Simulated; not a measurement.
# Relaxation of Fe$_{3}$Si

These are results of DFT PBE, scalar-relativistic, plane waves, PAW, not measurements. Settings: 420 eV cutoff, 16×16×16 k-mesh, Gaussian smearing of 0.10 eV, collinear spin.

What was changed: uniaxial strain along a, with b, c and atoms relaxed: -1.0 %.

Command:

```bash
dft run input.yaml --threads 1 --pin off --max-ram 2560MiB --backend cpu --events-out ev --progress --plain --runs-dir out
```

Input:

```yaml
crystal:
  lattice:
    - [0.0, 2.7728569855, 2.7728569855]
    - [2.8078678061, -0.0175054103, 2.7903623958]
    - [2.8078678061, 2.7903623958, -0.0175054103]
  atoms:
    - { symbol: Fe, position: [0.75, 0.75, 0.75], spin: 1.45 }
    - { symbol: Fe, position: [0.25, 0.25, 0.25], spin: 1.45 }
    - { symbol: Fe, position: [0.5, 0.5, 0.5], spin: 2.78 }
    - { symbol: Si, position: [0.0, 0.0, 0.0] }
basis:
  ecutwfc: 420
kpoints:
  mp_grid: { grid: [16, 16, 16] }
hamiltonian:
  xc: pbe
scf:
  occupations: { method: gaussian, width: 0.1 }
output:
  forces: true
  stress: true
  eigenvalues: true
  populations: true
magnetization:
  spin_polarized: true
relax:
  adjacent_minimum: "off"
  f_tol: 0.008
  max_steps: 40
  cell: { stress_tol: 0.015, fix: [a, angles] }
```

F is the free energy. Steps run on the plane waves of an earlier cell, but the last one, and at times one on the way, on a freshly chosen basis, so a repeated geometry can differ a little in energy. The held parts of the cell keep their stress, so P needn't end at zero.

Steps:

```
step F − F(1) (eV) largest force component (eV/Å) V (Å³/atom) P (GPa)
   1         0.0000                           0.034       10.931     1.15
   2        -0.0001                           0.020       10.932     1.12
   3        -0.0001                           0.000       10.935     1.07
   4        -0.0001                           0.000       10.935     1.07
```

Relaxed structure:

```
CELL_PARAMETERS angstrom
0.00027 2.77286 2.77286
2.80856 -0.01765 2.79078
2.80856 2.79078 -0.01765
ATOMIC_POSITIONS crystal
Fe 0.74955 0.75044 0.75044
Fe 0.25045 0.24956 0.24956
Fe 0.50000 0.50000 0.50000
Si 0.00000 0.00000 0.00000
```

Symmetry: Immm, No. 71, orthorhombic system. The conventional cell has a = 3.921 Å, b = 3.972 Å, c = 5.617 Å, α = 90.00°, β = 90.00°, γ = 90.00°. Around Fe (site symmetry mm2) lie 4 Si at 2.41 to 2.43 Å and 4 Fe at 2.41 to 2.43 Å. Around Fe (site symmetry mmm) lie 8 Fe at 2.41 to 2.43 Å. Si (site symmetry mmm) is surrounded by 8 Fe at 2.41 to 2.43 Å.

The run converged. It took 7.5 min on 1 thread of Intel(R) Xeon(R) 6975P-C (Granite Rapids) (shared host), peak memory 2.3 GiB.